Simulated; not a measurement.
A plane-wave DFT run (scalar-relativistic PAW potentials unless the input names others): input and command.

```yaml
crystal:
  lattice:
    - [0.0, 1.9589914948, 1.9589914948]
    - [1.9589914948, 0.0, 1.9589914948]
    - [1.9589914948, 1.9589914948, 0.0]
  atoms:
    - { symbol: Pt, position: [0.0, 0.0, 0.0] }
basis:
  ecutwfc: 420
kpoints:
  mp_grid: { grid: [18, 18, 18] }
hamiltonian:
  xc: pbesol
  hubbard: { sites: [{ species: Pt, l: d, u_eff: -5.0 }] }
scf:
  occupations: { method: gaussian, width: 0.1 }
  max_iter: 50
output:
  forces: true
  eigenvalues: true
  stress: true
```

```bash
dft run input.yaml --threads 4 --pin off --max-ram 8192MiB --backend cpu --events-out ev --progress --plain --runs-dir out
```

Abridged log:
```
Basis set: ecut = 420 eV, 283 PW (Γ), exchange–correlation on 40×40×40 points (8 copies of the dense FFT grid, shifted against one another)
Bands: 13, of which v1, the nominal top of the filled ones, is band 9 counted from 1 (8 counted from 0)
Symmetry: 48 space group operations
k-points: 195 of 5832
SCF iter   1: F=—  HF=-12387.182006 eV  |F-HF|=—  |Δ(HF+E_count)|=         —  Δρ=1.23e-1  dr2=2.18e0  ethr=3.10e-3  ⟨swp⟩=4.9  Hψ=13190  notcnv=0
SCF iter   2: F=—  HF=-12386.529246 eV  |F-HF|=—  |Δ(HF+E_count)|=   6.53e-1  Δρ=5.33e-2  dr2=3.94e-1  ethr=3.10e-3  ⟨swp⟩=2.5  Hψ=5516  notcnv=0  defer=10
SCF iter   3: F=—  HF=-12386.408938 eV  |F-HF|=—  |Δ(HF+E_count)|=   1.20e-1  Δρ=8.88e-3  dr2=4.78e-3  ethr=2.19e-3  ⟨swp⟩=2.0  Hψ=4162  notcnv=0  defer=10
SCF iter   4: F=—  HF=-12386.410672 eV  |F-HF|=—  |Δ(HF+E_count)|=   1.73e-3  Δρ=1.77e-3  dr2=2.21e-4  ethr=2.65e-5  ⟨swp⟩=2.5  Hψ=5063  notcnv=0  defer=6
SCF iter   5: F=—  HF=-12386.410543 eV  |F-HF|=—  |Δ(HF+E_count)|=   1.29e-4  Δρ=1.69e-4  dr2=9.83e-7  ethr=1.23e-6  ⟨swp⟩=2.1  Hψ=3462  notcnv=0  defer=6
SCF iter   6: F=—  HF=-12386.410544 eV  |F-HF|=—  |Δ(HF+E_count)|=   1.06e-6  Δρ=5.23e-5  dr2=3.10e-7  ethr=5.56e-10  ⟨swp⟩=5.9  Hψ=12186  notcnv=0
SCF iter   7: F=-12386.410544 eV  HF=-12386.410544 eV  |F-HF|=1.34e-9  |Δ(HF+E_count)|=   1.00e-7  Δρ=4.44e-6  dr2=1.93e-9  ethr=5.56e-10  ⟨swp⟩=4.7  Hψ=9893  notcnv=0
SCF 1 converged in 7 iterations: F = -12386.410544 eV  dr2 = 1.93e-9
SCF converged after 7 iterations
Free energy (F): -12386.410544 eV
Harris-Foulkes:  -12386.410544 eV  (|F-HF|=1.34e-9)
Internal energy: -12386.398037 eV  (E = F + TS)
E sigma→0 (E₀):  -12386.404291 eV
Entropy (-TS):   -0.012507 eV (-12.507 meV/atom)
Fermi energy:    24.804883 eV
--- Forces (eV/Å), atoms counted from 1 ---
  atom   1  Pt     0.00000000     0.00000000     0.00000000
--- Stress (GPa, compression-positive) ---
        1.607808       0.000000       0.000000
        0.000000       1.607808       0.000000
        0.000000       0.000000       1.607808
  P = ⅓ Tr σ = 1.6078 GPa (16.078 kbar)
Occupation matrices written to <dir>
```

Task: Find the fault.

Result: The fault is an enormous or negative U (hamiltonian.hubbard: not typed → {"sites": [{"species": "Pt", "l": "d", "u_eff": -5.0}]}, the first being the value of the sound run). Setting it back cures it. The run converged all the same, with an energy at zero smearing 2.6 eV/atom below the reference's (the Hamiltonian itself differs), pressure 1.61 GPa, largest force 0.000 eV/Å, no gap on the mesh, so convergence alone doesn't show that an input is right. A reference run on usual settings, whose relaxation ended at this geometry, converged, and the end of its own relaxation has pressure 0.01 GPa, largest force 0.000 eV/Å, no gap on the mesh.

It took 2.3 s on 4 threads of Intel(R) Xeon(R) Processor @ 2.70GHz, on a shared host, peak memory 0.33 GiB.